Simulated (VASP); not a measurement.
Si:

```xyz
2
Lattice="0.0000 2.7219 2.7219 2.7219 0.0000 2.7219 2.7219 2.7219 0.0000" Properties=species:S:1:pos:R:3 pbc="T T T"
Si    2.7219    2.7219    2.7219
Si    4.0828    4.0828    4.0828
```

| Property | Result |
| --- | --- |
| Program | VASP 6.6.1 |
| Task | relaxation of cell and atoms |
| Functional | revPBE |
| Dispersion | D3(BJ) |
| Potentials or basis | VASP PAW PBE potentials, release 64 (Si) |
| Cutoff | 600 eV |
| k mesh | 8 × 8 × 8 |
| Occupations | fermi-dirac, width 0.05 eV |
| Spin | no spin polarisation |

At the start: pressure -2.6 GPa; volume 20.16 Å³/atom.

**Question.** How do energy, volume and symmetry change on relaxing?

**Answer.** Over 3 steps the energy falls by 4.9 meV/atom and the volume is 19.58 Å³/atom (-2.9 %); space group Fd-3m (No. 227, to 0.05 Å).

Step by step:
```tsv
step	energy change (eV)	largest force (eV/Å)	pressure (GPa)	volume (Å³)
1	0.0000	0.0000	-2.57	40.33
2	-0.0060	0.0000	1.76	38.47
3	-0.0097	0.0000	0.01	39.16
```

Final structure:
```
Si
1.0
     0.00000    2.69525    2.69525
     2.69525    0.00000    2.69525
     2.69525    2.69525    0.00000
Si
2
Cartesian
  2.6953 2.6953 2.6953
  4.0429 4.0429 4.0429
```

Caveat: the PAW data sets were made with another functional, which shifts forces and pressure a little.

Run time: the revPBE+D3(BJ) cell relaxation behind this (2 atoms in its input) took 20 s on one MPI rank of Intel Xeon Platinum 8375C (Ice Lake). Command: `mpirun -np 1 vasp_std > vasp.out`. The host was shared with other jobs, which can slow a run.
